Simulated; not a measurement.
# SrAlSi: energy over the lattice constants a and c, part 2 of 3

A grid of calculations on SrAlSi (P-6m2, No. 187; 3 atoms in the cell), to see where the energy is lowest and how it rises around there.

DFT PBEsol, scalar-relativistic, plane waves, PAW.

**4. The zero of the map**

input.yaml reads:

```yaml
crystal:
  lattice:
    - [4.2418231582, 0.0, 0.0]
    - [-2.1209115791, 3.6735266134, 0.0]
    - [0.0, 0.0, 4.6359111815]
  atoms:
    - { symbol: Sr, position: [0.0, 0.0, 0.0] }
    - { symbol: Al, position: [0.6666666667, 0.3333333333, 0.5] }
    - { symbol: Si, position: [0.3333333333, 0.6666666667, 0.5] }
basis:
  ecutwfc: 420
kpoints:
  mp_grid: { grid: [12, 12, 8] }
hamiltonian:
  xc: pbesol
  pseudopotentials: { kind: paw }
scf:
  occupations: { method: gaussian, width: 0.15 }
output:
  forces: true
  stress: true
  eigenvalues: true
  write_density: true
  write_potential: true
  elf: true
  volumetric_format: npy
```

Run with:

```
$ dft run input.yaml --threads 1 --pin off --max-ram 2048MiB --backend cpu --events-out ev --progress --plain --runs-dir out
```

Output (excerpt; [...] marks lines left out):

```text
Warning: RAYON_NUM_THREADS=1 ignored (pool sized by the plan → 1); use --threads N
[...]
Pseudopotentials: kind: paw
Pseudopotential: Sr, paw, valence charge 10, recommended cutoff 420 eV (normal), Sr.paw
Pseudopotential: Al, paw, valence charge 3, recommended cutoff 420 eV (normal), Al.paw
Pseudopotential: Si, paw, valence charge 4, recommended cutoff 420 eV (normal), Si.paw
Functional definition: PBEsol
[...]
Crystal: 3 atoms, lattice volume = 72.239 Å³
[...]
  atom   2  Al    -0.00000000     0.00000000     0.00000000
  atom   3  Si     0.00000000    -0.00000000    -0.00000000
[...]
--- Stress (GPa, compression-positive) ---
        0.010531      -0.000000      -0.000000
       -0.000000       0.010531       0.000000
       -0.000000       0.000000       0.071927
  P = ⅓ Tr σ = 0.0310 GPa (0.310 kbar)
--- Band table (eV; the first three rows and the last of 95) ---
  k-point 0: bands = ["-27.6205", "-9.7710", "-9.6047", "-9.6047", "-2.3028", "5.9010", "6.0632", "6.0632", "7.1395", "8.3100", "9.8553", "9.8553", "11.7536"]
[...]
```

Wall time 23 s (1 thread of Arm Neoverse N1, shared host); peak memory 0.38 GiB.

Density in a lattice plane of the grid's cell (edges 4.24 and 4.24 Å, at 0.500 of the third edge), which holds Al and Si.

Ten even steps from '0' (0.05 e/Å³) to '9' (0.47 e/Å³):
```
000012345789987542110000
000123467899987532110000
001234678889886532110000
112356776666776532110000
224567643234676542211111
345776420024786543221122
467885200136887543322233
679985212479987544333345
789986445799986543333456
899987678999876432123467
788877778887764211113467
666666666666542100013466
444444444554321000013455
333222333443210000123443
211111222332110001123322
111111112233221122232211
000000112333333333322110
000000112345555543321100
000001123456776543211000
000001234567876543210000
```
Columns run along the first of these edges and rows up along the second, over one cell in 24 and 20 even steps from the bottom left corner. Atoms in the plane (fractional): Al at (0.67, 0.33), Si at (0.33, 0.67).

ELF in the same plane.

Ten even steps from ' ' (0.02) to '@' (0.89):
```
  ....::--++**##%%@@@@@@@@@@@@%%##**==--::....  
....::--++**##%%%%@@@@@@@@@@%%%%##++==--::......
::--==++**######################**++==--::......
--==++**####**++++====++++**####**++==--::::::::
++**######**==----------==**######**++==------==
####%%%%##++----====----++##%%%%##**++========++
%%%%@@%%**==--======--++##%%@@%%%%##++====++**##
@@@@@@%%**==--------++%%@@@@@@@@%%**++====**##%%
@@@@@@%%**==----==**%%@@@@@@@@%%##==----==**%%@@
@@@@@@%%##++==++##%%@@@@@@@@@@##--..  ..--##@@@@
@@@@@@%%##****##%%@@@@@@@@@@**::        --##@@@@
@@@@%%%%######%%%%@@@@@@%%++..  ....    --**@@@@
%%%%####**######%%%%%%##++..  ..::::    --**%%%%
##******++******####**==..  ..::::..  ..==**####
++==========++++++++==::            ..::==++++++
------------==========::....    ..::::--======--
::::::::::::----==++++++++++====++++++====----::
..........::--==++**##%%%%%%%%%%##**++==--::::..
    ......::==++**%%%%@@@@@@@@@@%%##++==--::....
    ....::--++**%%%%@@@@@@@@@@@@%%**++--::....  
```
Columns run along the first of these edges and rows up along the second, over one cell in 24 and 20 even steps from the bottom left corner. Atoms in the plane (fractional): Al at (0.67, 0.33), Si at (0.33, 0.67).

Both are smooth fields of the valence electrons: close to the nuclei they are not physical.

Outside the cores ELF peaks at 0.89 on the Si–Al line, 1.2 Å from Si; 0.71 beside Al, off the lines to its neighbours, 1.2 Å from Al.

**5. Setting up the map**

The energy is mapped over the lattice constants a and c of the conventional cell.

First coordinate, lattice constant a (and b): 7 values from 3.945 to 4.539 Å. Second coordinate, lattice constant c: 7 values from 4.404 to 4.868 Å.

Nothing else is relaxed (symmetry fixes all fractional coordinates). Energies count from the relaxed crystal. Points are written as (first, second).

Of the runs on the grid, 8 are shown in the steps below; the others differ only in the two coordinates.

**6. Grid point (3.945 Å, 4.559 Å)**

input.yaml: that of step 4 with these lines changed.

```diff
@@ -2,5 +2,5 @@
   lattice:
-    - [4.2418231582, 0.0, 0.0]
-    - [-2.1209115791, 3.6735266134, 0.0]
-    - [0.0, 0.0, 4.6359111815]
+    - [3.9449, 0.0, 0.0]
+    - [-1.97245, 3.4163836154, 0.0]
+    - [0.0, 0.0, 4.5586]
   atoms:
@@ -22,5 +22 @@
   eigenvalues: true
-  write_density: true
-  write_potential: true
-  elf: true
-  volumetric_format: npy
```

Run with:

```
$ dft run input.yaml --threads 1 --pin off --max-ram 2048MiB --backend cpu --events-out ev --progress --plain --runs-dir out
```

Output (excerpt; [...] marks lines left out):

```text
Warning: RAYON_NUM_THREADS=1 ignored (pool sized by the plan → 1); use --threads N
[...]
Pseudopotentials: kind: paw
Pseudopotential: Sr, paw, valence charge 10, recommended cutoff 420 eV (normal), Sr.paw
Pseudopotential: Al, paw, valence charge 3, recommended cutoff 420 eV (normal), Al.paw
Pseudopotential: Si, paw, valence charge 4, recommended cutoff 420 eV (normal), Si.paw
Functional definition: PBEsol
[...]
Crystal: 3 atoms, lattice volume = 61.438 Å³
[...]
  atom   2  Al    -0.00000000     0.00000000     0.00000000
  atom   3  Si     0.00000000    -0.00000000     0.00000000
[...]
--- Stress (GPa, compression-positive) ---
       20.182601      -0.000000       0.000000
        0.000000      20.182601       0.000000
        0.000000       0.000000       6.527079
  P = ⅓ Tr σ = 15.6308 GPa (156.308 kbar)
--- Band table (eV; the first three rows and the last of 95) ---
  k-point 0: bands = ["-25.6095", "-7.8718", "-7.5661", "-7.5661", "-1.4089", "7.2425", "7.8595", "7.8595", "8.4542", "11.2979", "11.8975", "11.8975", "13.7855"]
[...]
```

Wall time 13 s (1 thread of Arm Neoverse N1, shared host); peak memory 0.37 GiB.

That is 182 meV/atom from the zero.

**7. Grid point (4.539 Å, 4.559 Å)**

input.yaml: that of step 6 with these lines changed.

```diff
@@ -2,4 +2,4 @@
   lattice:
-    - [3.9449, 0.0, 0.0]
-    - [-1.97245, 3.4163836154, 0.0]
+    - [4.5388, 0.0, 0.0]
+    - [-2.2694, 3.9307161027, 0.0]
     - [0.0, 0.0, 4.5586]
@@ -22 +22,5 @@
   eigenvalues: true
+  write_density: true
+  write_potential: true
+  elf: true
+  volumetric_format: npy
```

Run with:

```
$ dft run input.yaml --threads 1 --pin off --max-ram 2048MiB --backend cpu --events-out ev --progress --plain --runs-dir out
```

Output (excerpt; [...] marks lines left out):

```text
[...]
SCF converged after 7 iterations
Free energy (F): -4639.192204 eV
[...]
E sigma→0 (E₀):  -4639.186082 eV
Entropy (-TS):   -0.012244 eV (-4.081 meV/atom)
Fermi energy:    6.342452 eV
[...]
--- Forces (eV/Å), atoms counted from 1 ---
  atom   1  Sr    -0.00000000     0.00000000     0.00000000
  atom   2  Al     0.00000000    -0.00000000     0.00000000
  atom   3  Si    -0.00000000     0.00000000     0.00000000
[...]
--- Stress (GPa, compression-positive) ---
       -8.769964      -0.000000       0.000000
       -0.000000      -8.769964       0.000000
        0.000000       0.000000      -1.220648
  P = ⅓ Tr σ = -6.2535 GPa (-62.535 kbar)
--- Band table (eV; the first three rows and the last of 95) ---
  k-point 0: bands = ["-28.9808", "-11.0645", "-10.9720", "-10.9720", "-2.7713", "4.8577", "4.8577", "5.3506", "5.7186", "6.7816", "8.4010", "8.4010", "10.4361"]
[...]
```

Wall time 27 s (1 thread of Arm Neoverse N1, shared host); peak memory 0.4 GiB.

Density in a lattice plane of the grid's cell (edges 4.54 and 4.54 Å, at 0.500 of the third edge), which holds Al and Si.

Ten even steps from ' ' (0.04 e/Å³) to '@' (0.42 e/Å³):
```
        ....::--++**##%%%%##**==--::..          
      ....::==++##%%@@@@@@%%**==--::..          
    ....::==++##%%@@@@@@@@%%**==--::..          
....::--==**##%%########%%##**==--::....        
..::--==**####++==--==**####**==--::............
::--++**%%##++::....--**%%%%**==--::::........::
==++##%%@@**--..  ::==##@@%%**==----::::::::::--
++**%%@@@@**--::--++%%@@@@##**++==----------====
**##@@@@@@##++++**%%@@@@%%##**++==--------==++++
##%%%%@@%%%%####%%@@%%%%##**++==--::::::--==++**
**####################****++==--::....::--++****
++++++++++++++++++++++++++==::..    ....--++++++
====----------============::..      ..::--======
::::::::::::::::--------::..        ..::--==----
..............::::------::..........::------::::
..        ......::::------::::::::------::::....
            ....::::--============----::....    
            ....::--==++++++++++==--::....      
            ..::::--++++******++==--::..        
          ....::--==****##****==--::....        
```
Columns run along the first of these edges and rows up along the second, over one cell in 24 and 20 even steps from the bottom left corner. Atoms in the plane (fractional): Al at (0.67, 0.33), Si at (0.33, 0.67).

ELF in the same plane.

Ten even steps from '0' (0.05) to '9' (0.85):
```
001234578999999875421100
112345788999998765421100
123457788888888765422111
345677765555677765432222
456777543334577765433233
678875334434688876544445
889975345446899876554567
999975333468999886555678
999975335789999875445789
999976567899999742124799
999887788999996300004899
988877788999862011003899
877766777888520133004788
665555666775200331015776
444344455553100000135555
322223344554211112445443
111112334566655555554322
101112345678898876543211
000112346789999876532110
000123467899999876432100
```
Columns run along the first of these edges and rows up along the second, over one cell in 24 and 20 even steps from the bottom left corner. Atoms in the plane (fractional): Al at (0.67, 0.33), Si at (0.33, 0.67).

Both are smooth fields of the valence electrons: close to the nuclei they are not physical.

Maxima of ELF outside the ion cores: 0.86 on the Si–Al line, 1.1 Å from Si; 0.83 beside Si, off the lines to its neighbours, 1.1 Å from Si; 0.76 beside Al, off the lines to its neighbours, 1.1 Å from Al.

On the map this point reads 107 meV/atom.

**8. The run at (3.945 Å, 4.636 Å)**

input.yaml: that of step 7 with these lines changed.

```diff
@@ -2,5 +2,5 @@
   lattice:
-    - [4.5388, 0.0, 0.0]
-    - [-2.2694, 3.9307161027, 0.0]
-    - [0.0, 0.0, 4.5586]
+    - [3.9449, 0.0, 0.0]
+    - [-1.97245, 3.4163836154, 0.0]
+    - [0.0, 0.0, 4.6359111815]
   atoms:
@@ -22,5 +22 @@
   eigenvalues: true
-  write_density: true
-  write_potential: true
-  elf: true
-  volumetric_format: npy
```

Run with:

```
$ dft run input.yaml --threads 1 --pin off --max-ram 2048MiB --backend cpu --events-out ev --progress --plain --runs-dir out
```

Output (excerpt; [...] marks lines left out):

```text
Warning: RAYON_NUM_THREADS=1 ignored (pool sized by the plan → 1); use --threads N
[...]
Pseudopotentials: kind: paw
Pseudopotential: Sr, paw, valence charge 10, recommended cutoff 420 eV (normal), Sr.paw
Pseudopotential: Al, paw, valence charge 3, recommended cutoff 420 eV (normal), Al.paw
Pseudopotential: Si, paw, valence charge 4, recommended cutoff 420 eV (normal), Si.paw
Functional definition: PBEsol
[...]
Crystal: 3 atoms, lattice volume = 62.480 Å³
[...]
  atom   2  Al     0.00000000     0.00000000     0.00000000
  atom   3  Si    -0.00000000    -0.00000000     0.00000000
[...]
--- Stress (GPa, compression-positive) ---
       19.217355       0.000000       0.000000
        0.000000      19.217355       0.000000
        0.000000       0.000000       4.577789
  P = ⅓ Tr σ = 14.3375 GPa (143.375 kbar)
--- Band table (eV; the first three rows and the last of 95) ---
  k-point 0: bands = ["-25.8646", "-8.1085", "-7.8124", "-7.8124", "-1.5473", "6.9575", "7.7550", "7.7550", "8.2354", "11.1839", "11.7499", "11.7499", "13.5931"]
[...]
```

Wall time 13 s (1 thread of Arm Neoverse N1, shared host); peak memory 0.37 GiB.

That is 170 meV/atom from the zero.

**9. Point (4.242 Å, 4.868 Å)**

input.yaml: that of step 8 with these lines changed.

```diff
@@ -2,5 +2,5 @@
   lattice:
-    - [3.9449, 0.0, 0.0]
-    - [-1.97245, 3.4163836154, 0.0]
-    - [0.0, 0.0, 4.6359111815]
+    - [4.2418231582, 0.0, 0.0]
+    - [-2.1209115791, 3.6735266134, 0.0]
+    - [0.0, 0.0, 4.8677]
   atoms:
```

Run with:

```
$ dft run input.yaml --threads 1 --pin off --max-ram 2048MiB --backend cpu --events-out ev --progress --plain --runs-dir out
```

Output (excerpt; [...] marks lines left out):

```text
[...]
SCF converged after 7 iterations
Free energy (F): -4639.475376 eV
[...]
E sigma→0 (E₀):  -4639.468399 eV
Entropy (-TS):   -0.013954 eV (-4.651 meV/atom)
Fermi energy:    7.082178 eV
[...]
--- Forces (eV/Å), atoms counted from 1 ---
  atom   1  Sr    -0.00000000    -0.00000000    -0.00000000
  atom   2  Al     0.00000000     0.00000000     0.00000000
  atom   3  Si     0.00000000    -0.00000000    -0.00000000
[...]
--- Stress (GPa, compression-positive) ---
       -0.918467      -0.000000       0.000000
       -0.000000      -0.918467       0.000000
        0.000000       0.000000      -3.187820
  P = ⅓ Tr σ = -1.6749 GPa (-16.749 kbar)
--- Band table (eV; the first three rows and the last of 95) ---
  k-point 0: bands = ["-28.2787", "-10.3934", "-10.2424", "-10.2424", "-2.6357", "5.1923", "5.7946", "5.7946", "6.5392", "8.0139", "9.5027", "9.5027", "11.2361"]
[...]
```

It took 18 s on 1 thread of Arm Neoverse N1, shared host; peak memory 0.4 GiB.

Energy on the map's scale: 12 meV/atom.

**10. Grid point (4.242 Å, 4.559 Å)**

input.yaml: that of step 9 with these lines changed.

```diff
@@ -4,3 +4,3 @@
     - [-2.1209115791, 3.6735266134, 0.0]
-    - [0.0, 0.0, 4.8677]
+    - [0.0, 0.0, 4.5586]
   atoms:
```

Run with:

```
$ dft run input.yaml --threads 1 --pin off --max-ram 2048MiB --backend cpu --events-out ev --progress --plain --runs-dir out
```

Output (excerpt; [...] marks lines left out):

```text
Warning: RAYON_NUM_THREADS=1 ignored (pool sized by the plan → 1); use --threads N
[...]
Pseudopotentials: kind: paw
Pseudopotential: Sr, paw, valence charge 10, recommended cutoff 420 eV (normal), Sr.paw
Pseudopotential: Al, paw, valence charge 3, recommended cutoff 420 eV (normal), Al.paw
Pseudopotential: Si, paw, valence charge 4, recommended cutoff 420 eV (normal), Si.paw
Functional definition: PBEsol
[...]
Crystal: 3 atoms, lattice volume = 71.034 Å³
[...]
  atom   2  Al    -0.00000000     0.00000000     0.00000000
  atom   3  Si     0.00000000    -0.00000000    -0.00000000
[...]
--- Stress (GPa, compression-positive) ---
        0.426977      -0.000000       0.000000
       -0.000000       0.426977       0.000000
        0.000000       0.000000       1.309239
  P = ⅓ Tr σ = 0.7211 GPa (7.211 kbar)
--- Band table (eV; the first three rows and the last of 95) ---
  k-point 0: bands = ["-27.3923", "-9.5538", "-9.3848", "-9.3848", "-2.1817", "6.1584", "6.1584", "6.1624", "7.3411", "8.4152", "9.9865", "9.9865", "11.9421"]
[...]
```

Wall time 15 s (1 thread of Arm Neoverse N1, shared host); peak memory 0.39 GiB.

Energy on the map's scale: 1.7 meV/atom.

**11. The run at (3.945 Å, 4.790 Å)**

input.yaml: that of step 10 with these lines changed.

```diff
@@ -2,5 +2,5 @@
   lattice:
-    - [4.2418231582, 0.0, 0.0]
-    - [-2.1209115791, 3.6735266134, 0.0]
-    - [0.0, 0.0, 4.5586]
+    - [3.9449, 0.0, 0.0]
+    - [-1.97245, 3.4163836154, 0.0]
+    - [0.0, 0.0, 4.7904]
   atoms:
```

Run with:

```
$ dft run input.yaml --threads 1 --pin off --max-ram 2048MiB --backend cpu --events-out ev --progress --plain --runs-dir out
```

Output (excerpt; [...] marks lines left out):

```text
[...]
SCF converged after 7 iterations
Free energy (F): -4639.036965 eV
[...]
E sigma→0 (E₀):  -4639.029759 eV
Entropy (-TS):   -0.014412 eV (-4.804 meV/atom)
Fermi energy:    8.551281 eV
[...]
--- Forces (eV/Å), atoms counted from 1 ---
  atom   1  Sr     0.00000000    -0.00000000     0.00000000
  atom   2  Al    -0.00000000     0.00000000     0.00000000
  atom   3  Si     0.00000000    -0.00000000     0.00000000
[...]
--- Stress (GPa, compression-positive) ---
       17.538395       0.000000       0.000000
        0.000000      17.538395       0.000000
        0.000000       0.000000       1.156317
  P = ⅓ Tr σ = 12.0777 GPa (120.777 kbar)
--- Band table (eV; the first three rows and the last of 95) ---
  k-point 0: bands = ["-26.3589", "-8.5648", "-8.2916", "-8.2916", "-1.8068", "6.4269", "7.5536", "7.5536", "7.8000", "10.9650", "11.4764", "11.4764", "13.2324"]
[...]
```

Run time: 14 s. Hardware: 1 thread of Arm Neoverse N1, shared host; peak memory 0.38 GiB.

That is 158 meV/atom from the zero.

**12. Point (4.242 Å, 4.713 Å)**

input.yaml: that of step 11 with these lines changed.

```diff
@@ -2,5 +2,5 @@
   lattice:
-    - [3.9449, 0.0, 0.0]
-    - [-1.97245, 3.4163836154, 0.0]
-    - [0.0, 0.0, 4.7904]
+    - [4.2418231582, 0.0, 0.0]
+    - [-2.1209115791, 3.6735266134, 0.0]
+    - [0.0, 0.0, 4.7132]
   atoms:
```

Run with:

```
$ dft run input.yaml --threads 1 --pin off --max-ram 2048MiB --backend cpu --events-out ev --progress --plain --runs-dir out
```

Output (excerpt; [...] marks lines left out):

```text
[...]
SCF converged after 7 iterations
Free energy (F): -4639.507872 eV
[...]
E sigma→0 (E₀):  -4639.501001 eV
Entropy (-TS):   -0.013742 eV (-4.581 meV/atom)
Fermi energy:    7.328513 eV
[...]
--- Forces (eV/Å), atoms counted from 1 ---
  atom   1  Sr     0.00000000    -0.00000000     0.00000000
  atom   2  Al     0.00000000     0.00000000     0.00000000
  atom   3  Si     0.00000000    -0.00000000     0.00000000
[...]
--- Stress (GPa, compression-positive) ---
       -0.350364       0.000000       0.000000
       -0.000000      -0.350364       0.000000
        0.000000       0.000000      -1.087083
  P = ⅓ Tr σ = -0.5959 GPa (-5.959 kbar)
--- Band table (eV; the first three rows and the last of 95) ---
  k-point 0: bands = ["-27.8442", "-9.9831", "-9.8210", "-9.8210", "-2.4187", "5.6527", "5.9710", "5.9710", "6.9385", "8.2082", "9.7313", "9.7313", "11.5736"]
[...]
```

Run time: 16 s. Hardware: 1 thread of Arm Neoverse N1, shared host; peak memory 0.39 GiB.

Energy on the map's scale: 1.3 meV/atom.

**13. The run at (4.440 Å, 4.636 Å)**

input.yaml: that of step 12 with these lines changed.

```diff
@@ -2,5 +2,5 @@
   lattice:
-    - [4.2418231582, 0.0, 0.0]
-    - [-2.1209115791, 3.6735266134, 0.0]
-    - [0.0, 0.0, 4.7132]
+    - [4.4398, 0.0, 0.0]
+    - [-2.2199, 3.8449795877, 0.0]
+    - [0.0, 0.0, 4.6359111815]
   atoms:
```

Run with:

```
$ dft run input.yaml --threads 1 --pin off --max-ram 2048MiB --backend cpu --events-out ev --progress --plain --runs-dir out
```

Output (excerpt; [...] marks lines left out):

```text
[...]
SCF converged after 7 iterations
Free energy (F): -4639.352211 eV
[...]
E sigma→0 (E₀):  -4639.345678 eV
Entropy (-TS):   -0.013065 eV (-4.355 meV/atom)
Fermi energy:    6.631697 eV
[...]
--- Forces (eV/Å), atoms counted from 1 ---
  atom   1  Sr     0.00000000    -0.00000000     0.00000000
  atom   2  Al    -0.00000000     0.00000000     0.00000000
  atom   3  Si     0.00000000    -0.00000000     0.00000000
[...]
--- Stress (GPa, compression-positive) ---
       -6.723993       0.000000       0.000000
        0.000000      -6.723993       0.000000
        0.000000       0.000000      -1.632725
  P = ⅓ Tr σ = -5.0269 GPa (-50.269 kbar)
--- Band table (eV; the first three rows and the last of 95) ---
  k-point 0: bands = ["-28.6844", "-10.7837", "-10.6710", "-10.6710", "-2.7026", "5.1650", "5.1650", "5.3465", "6.2297", "6.9908", "8.7787", "8.7787", "10.7226"]
[...]
```

It took 18 s on 1 thread of Arm Neoverse N1, shared host; peak memory 0.4 GiB.

That is 53 meV/atom from the zero.

[end of part 2 of 3]
